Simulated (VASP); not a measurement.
# TiNi: energy along a vibration (SMASS = -2)

TiNi, R3m (no. 160), 2 atoms in the cell. LDA, energy along a line of displacements; PAW potentials Ni, Ti (LDA set).

Space group without the displacement: Pm-3m (no. 221); Mode: optical mode at Gamma along [111]; Step along the mode (Å): 0.01.

## Input

INCAR:
```
GGA      = CA             # functional
PREC     = Accurate       # precision mode
ENCUT    = 410            # plane-wave cutoff, eV
EDIFF    = 1E-7           # SCF threshold, eV
ALGO     = Normal         # electronic algorithm
LREAL    = F              # projectors in reciprocal space
LASPH    = T              # aspherical terms in the spheres
ISMEAR   = 1              # smearing method
SIGMA    = 0.15           # smearing width, eV
ISYM     = 0            
LWAVE    = F              # write WAVECAR
LCHARG   = F              # write CHGCAR
IBRION   = 0              # ionic algorithm
SMASS    = -2           
POTIM    = 1              # step
NSW      = 9              # ionic steps
NELMIN   = 4            
IWAVPR   = 11           
KPAR     = 2            
ISPIN    = 2              # spin polarisation
MAGMOM   = 1 1            # initial moments
```

KPOINTS:
```
Automatic mesh
0
Gamma
  13 13 13
  0 0 0
```

POSCAR:
```
TiNi
1.0
    2.9880661300      0.0000000000      0.0000000000
    0.0000000000      2.9880661300      0.0000000000
    0.0000000000      0.0000000000      2.9880661300
Ni Ti
1 1
Direct
   -0.0034717587     -0.0034717587     -0.0034717587
    0.5042569896      0.5042569896      0.5042569896

    0.0025934611   0.0025934611   0.0025934611
   -0.0031800416  -0.0031800416  -0.0031800416
```

Commands:
```
cat potpaw_LDA.64/Ni/POTCAR potpaw_LDA.64/Ti/POTCAR > POTCAR
mpirun -np 2 vasp_std > vasp.out
```

## Result

- Harmonic frequency (THz, negative if unstable): 5.66
- Force constant (eV/Å²): 3.46
- Cubic term (eV/Å³): 0.0
- Quartic term (eV/Å⁴): -1

Energy along the mode:

| Displacement (Å) | Energy (meV) |
|---|---|
| -0.040 | 2.762 |
| -0.030 | 1.554 |
| -0.020 | 0.691 |
| -0.010 | 0.173 |
| 0.000 | 0.000 |
| 0.010 | 0.173 |
| 0.020 | 0.691 |
| 0.030 | 1.554 |
| 0.040 | 2.762 |

OSZICAR:
```
N       E                     dE             d eps       ncg     rms          rms(c)
DAV:   1     0.483168108954E+02    0.48317E+02   -0.50006E+03 53416   0.107E+03
DAV:   2    -0.164423568251E+02   -0.64759E+02   -0.60814E+02 53440   0.208E+02
DAV:   3    -0.180386399074E+02   -0.15963E+01   -0.15586E+01 56040   0.438E+01
DAV:   4    -0.180545777145E+02   -0.15938E-01   -0.15926E-01 60524   0.412E+00
DAV:   5    -0.180549739666E+02   -0.39625E-03   -0.39624E-03 59636   0.565E-01    0.170E+01
DAV:   6    -0.167203605357E+02    0.13346E+01   -0.15582E+01 57664   0.684E+01    0.917E+00
DAV:   7    -0.173319932286E+02   -0.61163E+00   -0.19230E+01 70240   0.675E+01    0.164E+01
DAV:   8    -0.158651134535E+02    0.14669E+01   -0.95434E+00 67184   0.515E+01    0.245E+00
DAV:   9    -0.158047441967E+02    0.60369E-01   -0.27492E-01 67088   0.813E+00    0.735E-01
DAV:  10    -0.157989985856E+02    0.57456E-02   -0.10003E-02 74264   0.128E+00    0.422E-01
DAV:  11    -0.157962203254E+02    0.27783E-02   -0.23281E-03 76692   0.702E-01    0.151E-01
DAV:  12    -0.157959634160E+02    0.25691E-03   -0.24227E-04 63372   0.170E-01    0.548E-02
[... left out ...]
[... last step whole ...]
       N       E                     dE             d eps       ncg     rms          rms(c)
DAV:   1    -0.157959512945E+02    0.12209E-02   -0.11075E-01 52752   0.250E+00    0.489E-02
DAV:   2    -0.157959965991E+02   -0.45305E-04   -0.89221E-04 54856   0.408E-01    0.388E-02
DAV:   3    -0.157959966272E+02   -0.28101E-07   -0.17728E-04 71152   0.227E-01    0.480E-02
DAV:   4    -0.157959646625E+02    0.31965E-04   -0.65543E-05 73568   0.135E-01    0.656E-03
DAV:   5    -0.157959643247E+02    0.33778E-06   -0.26927E-06 61544   0.223E-02    0.105E-03
DAV:   6    -0.157959642964E+02    0.28278E-07   -0.10956E-07 27108   0.405E-03
      9 T=  1057. E= -.15659320E+02 F= -.15795964E+02 E0= -.15797453E+02  EK= 0.13664E+00 SP= 0.00E+00 SK= 0.00E+00 mag=      0.000
```

VASP 6.6.1 took 658 s on 2 cores (Intel Xeon Platinum 8259CL @ 2.50GHz (Skylake/Cascade Lake)), a shared host.
